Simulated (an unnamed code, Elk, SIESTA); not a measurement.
# Equation of state of Ti under LDA

```
Ti
1.0
     0.00000    2.03000    2.03000
     2.03000    0.00000    2.03000
     2.03000    2.03000    0.00000
Ti
1
Direct
  0.00000 0.00000 0.00000
```

This isn't the form of Ti at room conditions, which is hcp.

The cell was scaled at fixed shape and fractions and run with SIESTA, files PseudoDojo sr-lda-0.4.1-standard, DZP (energy shift 0.003 Ry; two zetas on semicore shells); LDA, k mesh 11 × 11 × 11 on the cell of 1 atom, fermi-dirac occupations of 0.05 eV, no spin polarisation, no spin-orbit coupling. Energies are those that the program minimises, any entropy of the smearing included. For a metal such a mesh isn't converged to the digits shown.

| V (Å³/atom) | energy over the lowest row (meV/atom) |
| --- | --- |
| 15.7270 | 2.95 |
| 16.0616 | 0.00 |
| 16.3962 | ? |
| 16.7309 | 9.63 |
| 17.0655 | 21.43 |
| 17.4001 | 37.34 |
| 17.7347 | 57.04 |

**Question.** Fit the third-order Birch-Murnaghan form, give V0, B0 and B′, and predict the energy left open.

**Answer.** With y = (V0/V)^(2/3), E = E0 + (9 V0 B0/16) [(y - 1)³ B′ + (y - 1)² (6 - 4y)]. Least squares through the rows shown give V0 = 16.0753 Å³/atom, E0 = -0.01 meV, B0 = 122.3 GPa (1 eV/Å³ = 160.218 GPa) and B′ = 3.10, with a largest miss of 0.02 meV. At V = 16.3962 the form with these constants gives 2.37 meV; the run gave 2.37 meV an atom. Other set-ups at this level, from all their volumes (Å³/atom, GPa): Elk, all-electron APW+lo, large basis: V0 15.995, B0 123.7; the unnamed code, all-electron LAPW, scalar-relativistic: V0 15.994, B0 123.5.

The curve is smooth and well described by the fit, but the withheld point lies between computed volumes, so its recovery tests interpolation only. The equilibrium volume of 16.0753 Å³/atom is slightly above the all-electron values of 15.995 and 15.994, and the modulus is slightly lower, the usual pairing when a metal is bound a little less tightly; the finite local-orbital basis or the pseudopotential could account for this.

Cohesion in Ti comes largely from a partly filled d band whose occupied states are mainly bonding. Expansion weakens the d-d overlap and raises the energy, while compression is opposed by the kinetic energy of the sp electrons and by core overlap. All three volumes are clearly smaller than that of real hcp Ti. Since both structures are close-packed, most of this gap probably reflects the overbinding typical of LDA rather than the stacking.

B′ is less secure than V0, because the rows lie mostly on the expanded side and barely sample the compression that an extrapolation to high pressure would need.

Wall times: LDA equation of state in the unnamed code, 18 s on one thread of AMD EPYC 7R13 (Zen 3). Each time covers all that its run computed. The hosts were shared, so the times are rough. The unnamed code was a development build.
